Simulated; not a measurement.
**Calculated field gradients at the nuclei for LaHfF₇**

The cell is a Materials Project structure (computed, not necessarily an observed phase).

Space group P2_1 (No. 4); a = 6.3171, b = 5.8084, c = 8.4824 Å, β = 102.03°.

| site | Wyckoff | site symmetry | x | y | z |
| --- | --- | --- | --- | --- | --- |
| La | 2a | 1 | 0.6618 | 0.2008 | 0.6873 |
| Hf | 2a | 1 | 0.8070 | 0.2112 | 0.2222 |
| F5 | 2a | 1 | 0.4347 | 0.3682 | 0.4675 |
| F7 | 2a | 1 | 0.9506 | 0.9310 | 0.7751 |
| F9 | 2a | 1 | 0.9752 | 0.4582 | 0.7613 |
| F11 | 2a | 1 | 0.4431 | 0.5001 | 0.7857 |
| F13 | 2a | 1 | 0.7558 | 0.2012 | 0.9835 |
| F15 | 2a | 1 | 0.8571 | 0.2190 | 0.4621 |
| F17 | 2a | 1 | 0.3844 | 0.9866 | 0.7884 |

One atom of each set is listed.

Computed with an electronic-structure code: DFT, PBE, plane waves and PAW, scalar-relativistic, 420 eV cutoff, Γ-centred 4×4×3 k-points, Fermi–Dirac smearing 0.02 eV.

C_Q = eQV_zz/h, which is 24.18 MHz for Q = 1 b and V_zz = 10²¹ V/m²; η = (V_xx − V_yy)/V_zz.

139La: I = 7/2, Q = 206.0 mb; ¹⁷⁹Hf: I = 9/2, Q = 3793 mb. Nuclear quadrupole moments: year-2017 set (Pyykkö).

**Question.** What field gradients does the calculation give at each kind of site?

**Answer.** 

```tsv
site	atoms	first shell	V_xx, V_yy, V_zz (10²¹ V/m²)	η	C_Q (MHz)
La	2	8 F at 2.32–2.48 Å	-0.22, -7.52, 7.74	0.94	38.6
Hf	2	6 F at 1.98–2.00 Å	-0.95, -2.48, 3.43	0.44	315
F5	2	2 La at 2.32–2.34 Å, angle 147°	-0.83, -3.04, 3.87	0.57	–
F7	2	1 Hf at 1.99 Å, 1 La at 2.40 Å, angle 163°	-2.16, -2.96, 5.12	0.16	–
F9	2	1 Hf at 2.00 Å; also 1 La at 2.46 Å	-2.11, -3.08, 5.20	0.19	–
F11	2	1 Hf at 1.99 Å; also 1 La at 2.47 Å	-1.70, -3.17, 4.87	0.30	–
F13	2	1 Hf at 1.98 Å; also 1 La at 2.46 Å	-2.38, -2.83, 5.21	0.09	–
F15	2	1 Hf at 1.99 Å; also 1 La at 2.48 Å	-2.07, -2.55, 4.62	0.10	–
F17	2	1 Hf at 2.00 Å, 1 La at 2.45 Å, angle 150°	-2.19, -2.86, 5.04	0.13	–
```

At F9, F11 and F13 V_zz points along its bond to Hf (within 10°) in each case. At F5 and F17 V_zz runs parallel to the line that joins its two neighbours (within 5°) in each case. At F7 V_zz points along the line of its two bonds (within 2°).

F has no stable isotope with a ground-state quadrupole moment in the table, so no C_Q is given.

The largest force is 0.5 eV/Å, so the atoms aren't at the calculated equilibrium and relaxing them would move these values. Without spin–orbit coupling the gradients at and beside Hf can be off by some per cent, at some sites by more. Where η is near 1 the sign of V_zz means little.

Hardware: 1 thread of Arm Neoverse V1 (aarch64; 8 cores open to the job, memory cap 2.5 GiB, no GPU), a shared host with a load of 0.5 a core. Wall time 1.9 min, CPU time 1.9 min, peak memory 0.82 GiB.
